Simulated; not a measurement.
# HgTe as a strained film

Computed with an electronic-structure code, DFT PBE+D3(BJ), scalar-relativistic, plane waves, PAW. Settings: 420 eV cutoff, 12×12×4 k-mesh, Gaussian smearing of 0.02 eV, no spin polarisation.

The relaxed crystal:

```xyz
6
Lattice="4.5238 0.0000 0.0000 -2.2619 3.9177 0.0000 0.0000 0.0000 10.2498" Properties=species:S:1:pos:R:3 pbc="T T T"
Hg    1.4731    2.5514    0.0000
Hg    1.5777    0.0000    6.8332
Hg   -0.7888    1.3663    3.4166
Te    1.2295    2.1296    5.1249
Te    2.0648    0.0000    1.7083
Te   -1.0324    1.7882    8.5415
```

The a-b plane is strained alike in both directions, as on a substrate, while c and the atoms relax within the symmetry that the strain leaves. Stress is positive in compression; energies are free energies at the smearing used, per atom.

Spin–orbit coupling is left out, which can shift energies with elements as heavy as these.

```csv
strain (%),c (Å),σ in plane (GPa),ΔE (meV/atom)
-4.0,10.6217,1.84,13.33
-2.0,10.4319,0.86,3.16
+0.0,10.2498,0.00,0.00
+2.0,10.0622,-0.72,2.76
```

Get the biaxial modulus twice, from the stresses and from the energies of the innermost pair.

From stress: M = −Δσ/Δε = (0.86 − (-0.72)) / 0.040 = 40 GPa. Two in-plane directions each store σε/2, so the energy density is Mε²: M = (mean ΔE)/(V ε²) = 2.96 meV / (30.277 Å³ × 0.020²) × 0.16022 GPa Å³/meV = 39 GPa. The two agree.

How does c respond, and up to what thickness can a film with 1 % or 2 % misfit stay coherent on a thick substrate?

c answers with ε_c = −0.90 ε. In an isotropic solid that ratio is 2ν/(1 − ν), so ν = r/(2 + r) = 0.31. A film of thickness h stores Mε²h per area, 4.0 mJ/m² per nm at 1 %. The Matthews–Blakeslee balance for pure edge misfit dislocations, h = b/(8πf(1 + ν)) × (ln(h/b) + 1), with b taken as the in-plane vector a = 4.52 Å, solved by iteration, gives 4.5 nm at f = 1 % and 1.5 nm at 2 %. This is an isotropic estimate in which the moduli cancel; the real Burgers vector, glide system, anisotropy and slow kinetics can shift it by a factor of a few, mostly upward.

This form isn't the usual stable structure of the compound.

Time and hardware: 8 of the runs behind this (inputs of 6 atoms) took 1.8 to 6.6 min of wall time each (median 4.5 min), on one thread of Arm Neoverse N1 or Intel Xeon at 2.7 GHz. Among them: PBE+D3(BJ) single point, 1.8 min; PBE+D3(BJ) cell relaxation (3 runs), 5.8 to 6.6 min each. Launch command: `dft run input.yaml --threads 1 --pin off --max-ram 2560MiB --backend cpu --events-out ev --progress --plain --runs-dir out`. Each time covers all that its run computed. The hosts were shared, so the times are rough. The program was a development build.
